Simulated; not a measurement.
Crystal: SiRu.

```
Ru Si
1.0
     2.91612    0.00000    0.00000
     0.00000    2.91612    0.00000
     0.00000    0.00000    2.91612
Ru Si
1 1
Cartesian
  0.0000 0.0000 0.0000
  1.4581 1.4581 1.4581
```

The cell comes from a database or a generator and needn't be the stable form of this composition.

```yaml
Program: an electronic-structure code
Task: single point
Functional: PBE
Potentials_or_basis: built-in PAW
Cutoff: "420 eV (not typed: the program's choice for these potentials)"
k_mesh: 9 × 9 × 9
Occupations: fermi-dirac, width 0.05 eV
Spin: no spin polarisation
```

On this cell: pressure 5.7 GPa; largest force zero by symmetry; band gap on the k mesh none (metal or under the smearing width).

The same run follows on a disturbed copy (atoms moved at random, drawn with an rms of 0.05 Å):

```
Ru Si
1.0
     2.91612    0.00000    0.00000
     0.00000    2.91612    0.00000
     0.00000    0.00000    2.91612
Ru Si
1 1
Direct
  0.99324 0.98727 0.99249
  0.49619 0.51272 0.50974
```

**Question.** What changes?

**Answer.** The energy (extrapolated to zero smearing) moves by +10.3 meV/atom; pressure 6.5 GPa; largest force 0.459 eV/Å; band gap on the k mesh none (metal or under the smearing width).

Forces on the atoms (eV/Å):
```
Ru   0.044  0.377  0.258
Si  -0.044 -0.377 -0.258
```

Stress tensor (GPa, compression positive):
```
6.57 0.17 0.12
0.17 6.39 0.99
0.12 0.99 6.50
```

Time and hardware: of two timed runs behind this (PBE single point; inputs of 2 atoms), the shorter took 0.73 s of wall time and the longer 6.4 s, on one thread of Intel Xeon at 2.3 GHz. Launch command: `dft run input.yaml --threads 1 --pin off --max-ram 3584MiB --backend cpu --events-out ev --progress --plain --runs-dir out`. The hosts were shared, so the times are rough. The program was a development build.
